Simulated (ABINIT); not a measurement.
# SnSe2 (P-3m1) in ABINIT: equation of state

How stiff is SnSe2 in PBE, and what volume does it want? The cell is scaled to several volumes.

All numbers are computed with ABINIT 10.8.3 (patched build); they aren't measurements. Logs are shortened: lines on timing, memory, paths and dates and some standing lists are left out, and cuts for length are marked. The log counts tension as positive stress, the text compression.

**1. The crystal as given**

The structure is trigonal, space group P-3m1 (No. 164). Conventional cell: a = 3.811 Å, b = 3.811 Å, c = 6.136 Å, α = 90.00°, β = 90.00°, γ = 120.00°. Sn (site symmetry -3m) has 6 Se at 2.68 Å as nearest neighbours. Se (site symmetry 3m) is surrounded by 3 Sn at 2.68 Å.

**2. Equation of state, PBE**

The input, run.abi:

```
# Datasets: one volume each
ndtset 7
getwfk -1
scalecart1 3*0.9795861087
scalecart2 3*0.9864848297
scalecart3 3*0.9932883884
scalecart4 3*1.0000000000
scalecart5 3*1.0066227096
scalecart6 3*1.0131594038
scalecart7 3*1.0196128224

# Pseudopotentials
pp_dirpath "./"
pseudos "Sn.GGA_PBE-JTH.xml, Se.GGA_PBE-JTH.xml"

# Structure
acell 3*1.0 Angstrom
rprim
     3.8110000000     0.0000000000     0.0000000000
    -1.9055000000     3.3004228138     0.0000000000
     0.0000000000     0.0000000000     6.1360000000
ntypat 2
znucl 50 34
natom 3
typat 1 2 2
xred
     0.0000000000     0.0000000000     0.0000000000
     0.6666666667     0.3333333333     0.7510000000
     0.3333333333     0.6666666667     0.2490000000

# Plane-wave basis
ecut 598.650497 eV
pawecutdg 44.0
pawxcdev 0

# k points
kptopt 1
ngkpt 8 8 5
nshiftk 1
shiftk 0.0 0.0 0.0

# Exchange and correlation
ixc 11

# Bands and occupations
nband 17
occopt 3
tsmear 0.00183747

# SCF cycle
nstep 100
tolvrs 1.0e-9

# Output
iomode 3
prtwf 1
prtden 0
prteig 0
prtebands 0
enunit 2
```

Potentials or basis: JTH PAW PBE v2.0.

On the command line:

```
$ abinit run.abi > log 2>&1
```

run.abo:

```text
.Version 10.8.3 of ABINIT
 DATASET    1 : space group P-3 m 1 (#164); Bravais hP (primitive hexag.)
================================================================================
 Values of the parameters that define the memory need for DATASET  1.
     intxc =       0    ionmov =       0      iscf =      17    lmnmax =      18
     lnmax =       6     mgfft =      48  mpssoang =       3    mqgrid =    3392
     natom =       3  nloc_mem =       2    nspden =       1   nspinor =       1
    nsppol =       1      nsym =      12    n1xccc =       1    ntypat =       2
    occopt =       3   xclevel =       2
       mpw =        2442          nfft =       43200          nkpt =          40
 PAW method is used; the additional fine FFT grid is defined by:
   mgfftf=        72    nfftf =    145800
================================================================================
================================================================================
[... 71 lines left out ...]
 DATASET    7 : space group P-3 m 1 (#164); Bravais hP (primitive hexag.)
================================================================================
 Values of the parameters that define the memory need for DATASET  7.
     intxc =       0    ionmov =       0      iscf =      17    lmnmax =      18
     lnmax =       6     mgfft =      50  mpssoang =       3    mqgrid =    3531
     natom =       3  nloc_mem =       2    nspden =       1   nspinor =       1
    nsppol =       1      nsym =      12    n1xccc =       1    ntypat =       2
    occopt =       3   xclevel =       2
       mpw =        2734          nfft =       51200          nkpt =          40
 PAW method is used; the additional fine FFT grid is defined by:
   mgfftf=        72    nfftf =    145800
================================================================================
================================================================================

--------------------------------------------------------------------------------
------------- Echo of variables that govern the present computation ------------
--------------------------------------------------------------------------------
 -outvars: echo values of preprocessed input variables --------
            acell      1.8897261259E+00  1.8897261259E+00  1.8897261259E+00 Bohr
              amu      1.18710000E+02  7.89600000E+01
             ecut      2.20000000E+01 Hartree
           enunit           2
           getwfk          -1
              ixc          11
           jdtset        1    2    3    4    5    6    7
         kptrlatt        8    0    0      0    8    0      0    0    5
          kptrlen1     5.64378448E+01
          kptrlen2     5.68353075E+01
          kptrlen3     5.72272875E+01
          kptrlen4     5.76139701E+01
          kptrlen5     5.79955307E+01
          kptrlen6     5.83721356E+01
          kptrlen7     5.87439427E+01
            natom           3
            nband          17
           ndtset           7
            ngfft1         30      30      48
[... 87 lines left out ...]
                       3.3333333333E-01  6.6666666667E-01  2.4900000000E-01
            znucl       50.00000   34.00000

================================================================================

 chkinp: Checking input parameters for consistency, jdtset=   1.

 chkinp: Checking input parameters for consistency, jdtset=   2.
[... 52 lines left out ...]
- pspini: atom type   2  psp file is ./Se.GGA_PBE-JTH.xml
 Pseudopotential format is: paw10
 basis_size (lnmax)=  4 (lmn_size=  8), orbitals=   0   0   1   1
 Spheres core radius: rc_sph= 2.21132333
 Shapefunction is BESSEL type: shapef(r,l)=aa(1,l)*jl(q(1,l)*r)+aa(2,l)*jl(q(2,l)*r)
 Radius for shape functions =  2.00656599
 Compensation charge density is not taken into account in XC energy/potential

   2.29087519E+03                                ecore*ucvol(ha*bohr**3)
--------------------------------------------------------------------------------

================================================================================

--- !BeginCycle
iteration_state: {dtset: 1, }
solver: {iscf: 17, nstep: 100, nline: 4, wfoptalg: 10, }
tolerances: {tolvrs: 1.00E-09, }
...
[... 1486 lines left out ...]
-Cartesian components of stress tensor (GPa)         [Pressure=  1.2879E+00 GPa]
- sigma(1 1)= -7.32203768E-01  sigma(3 2)=  0.00000000E+00
- sigma(2 2)= -7.32203765E-01  sigma(3 1)=  0.00000000E+00
- sigma(3 3)= -2.39917261E+00  sigma(2 1)=  0.00000000E+00

== END DATASET(S) ==============================================================
================================================================================

 -outvars: echo values of variables after computation  --------
            acell      1.8897261259E+00  1.8897261259E+00  1.8897261259E+00 Bohr
           etotal1    -8.8895180374E+01
           etotal2    -8.8898818538E+01
           etotal3    -8.8901725896E+01
           etotal4    -8.8903990960E+01
           etotal5    -8.8905666674E+01
           etotal6    -8.8906817522E+01
           etotal7    -8.8907495245E+01
            fcart1    -2.0356233763E-28  1.1752677043E-28 -0.0000000000E+00
                       1.0178116881E-28 -5.8763385213E-29 -2.8678712132E-02
                       1.0178116881E-28 -5.8763385213E-29  2.8678712132E-02
            fcart2     5.0534694552E-29  5.8352439006E-29  2.3129646346E-18
                       8.8435715465E-29  8.0234603633E-29 -2.3894354062E-02
                      -1.3897041002E-28 -1.3858704264E-28  2.3894354062E-02
            fcart3    -6.2735694551E-29 -9.4173222356E-29 -1.1564823173E-18
                       5.0188555641E-29  1.0141731638E-28 -1.9482208263E-02
                       1.2547138910E-29 -7.2440940274E-30  1.9482208263E-02
            fcart4     3.7388782161E-29 -3.5977372410E-29 -0.0000000000E+00
[... 52 lines left out ...]
           xangst3     0.0000000000E+00  0.0000000000E+00  0.0000000000E+00
                       1.8927110241E+00  1.0927572193E+00  4.5772079810E+00
                      -4.6171419410E-16  2.1855144385E+00  1.5176095703E+00
           xangst4     0.0000000000E+00  0.0000000000E+00  0.0000000000E+00
                       1.9055000000E+00  1.1001409379E+00  4.6081360000E+00
                       3.9252476502E-17  2.2002818759E+00  1.5278640000E+00
           xangst5     0.0000000000E+00  0.0000000000E+00  0.0000000000E+00
                       1.9181195731E+00  1.1074268519E+00  4.6386543465E+00
                       7.3492792975E-18  2.2148537038E+00  1.5379825996E+00
           xangst6     0.0000000000E+00  0.0000000000E+00  0.0000000000E+00
                       1.9305752439E+00  1.1146181368E+00  4.6687763224E+00
                       3.5722818110E-16  2.2292362735E+00  1.5479697793E+00
           xangst7     0.0000000000E+00  0.0000000000E+00  0.0000000000E+00
                       1.9428722331E+00  1.1217178068E+00  4.6985145530E+00
                       4.6167728777E-17  2.2434356135E+00  1.5578297253E+00
             xred      0.0000000000E+00  0.0000000000E+00  0.0000000000E+00
                       6.6666666667E-01  3.3333333333E-01  7.5100000000E-01
                       3.3333333333E-01  6.6666666667E-01  2.4900000000E-01
 Calculation completed.
```

Run time: 8.6 min. Hardware: 1 thread of AMD EPYC 7R43 (Zen 3), shared host; peak memory 0.2 GiB.

What came out:

* Equilibrium volume: 27.86 Å³/atom (rough: see the caveat)
* Bulk modulus at fixed shape and positions: 58 GPa (rough)

Energy against volume, from the lowest point:
```tsv
volume (Å³/atom)	energy (meV/atom)
24.182	111.70
24.697	78.70
25.212	52.33
25.726	31.79
26.241	16.59
26.755	6.15
27.270	0.00
```

Caveat: pressures at fixed basis lie under the slope of the energies; the minimum lies near or beyond the end of the volumes run; the cell was scaled at fixed shape and fractional positions, which overstates the stiffness of a crystal with free parameters, most of all of layers and chains; this functional lacks dispersion, which binds the layers, so the pressure and a relaxed spacing across them are unreliable.
